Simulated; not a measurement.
## Debugging a calculation of NbAs2

The input below was meant for crystalline NbAs2, with r2SCAN, plane waves and PAW.

```yaml
crystal:
  lattice:
    - [4.684, -1.698, 0.0]
    - [4.684, 1.698, 0.0]
    - [-3.83093, 0.0, 6.79326]
  atoms:
    - { symbol: Nb, position: [0.1574, 0.1574, 0.1965] }
    - { symbol: Nb, position: [0.8426, 0.8426, 0.8035] }
    - { symbol: As, position: [0.4059, 0.4059, 0.1084] }
    - { symbol: As, position: [0.5941, 0.5941, 0.8916] }
    - { symbol: As, position: [0.86, 0.86, 0.472] }
    - { symbol: As, position: [0.14, 0.14, 0.528] }
basis:
  ecutwfc: 500
kpoints:
  mp_grid: { grid: [12, 12, 6] }
hamiltonian:
  xc: r2scan
scf:
  occupations: { method: gaussian, width: 0.1 }
  max_iter: 1
output:
  forces: true
  stress: true
  eigenvalues: true
```

Command:

```bash
dft run input.yaml --threads 1 --pin off --max-ram 2560MiB --backend cpu --events-out ev --progress --plain --runs-dir out
```

The program printed (HF is the Harris–Foulkes energy, dr2 the density residual in eV):

```text
Pseudopotential: Nb, paw, valence charge 13, recommended cutoff 500 eV (meta_gga)
Pseudopotential: As, paw, valence charge 15, recommended cutoff 500 eV (meta_gga)
Crystal: 6 atoms, lattice volume = 108.059 Å³
Basis set: ecut = 500 eV, 2723 PW (Γ), exchange–correlation on 160×160×240 points (64 copies of the dense FFT grid, shifted against one another)
Bands: 52, of which v1, the nominal top of the filled ones, is band 43 counted from 1 (42 counted from 0)
Symmetry: 4 space group operations
Space group: C2/m (ITA 12), of the structure as read, at distance tolerance 4.8e-5 Å
k-points: 242 of 864
PAW frozen core: Nb, regenerated for the run's functional (the file was generated under x = pbe(κ = 0.804, μ = 0.2195), c = pbe(β = 0.0667))
PAW frozen core: As, regenerated for the run's functional (the file was generated under x = pbe(κ = 0.804, μ = 0.2195), c = pbe(β = 0.0667))
Initial density: superposition of atomic densities, corrected by the library's trained network
SCF iter   1: HF=-28589.182691 eV  Δρ=1.23e-2  dr2=2.99e-1  dr2_τ=4.25e-2
Error: did not converge after 1 iterations: dr2 = 2.99e-1 (threshold 1.00e-7), under the density mixer `msr1`, which `scf.mixing.algorithm: auto` chose by the deck's other keys (type `scf.mixing.algorithm: msr1` to keep it); raise `scf.max_iter`, which need not help a stalled SCF …
```

Problem. Name the fault and the cure.

Solution. The fault is too few SCF iterations allowed. The limit came before the density residual met its threshold. The cure is a higher or no limit.

Fix:

```diff
 scf:
-  max_iter: 1
```

With the mended input the run converges and gives a pressure of 1.25 GPa, a largest force of 0.171 eV/Å.

The mended run took 5.4 min on 1 thread of AMD EPYC (Zen 3), with other jobs on the host, peak memory 1.5 GiB.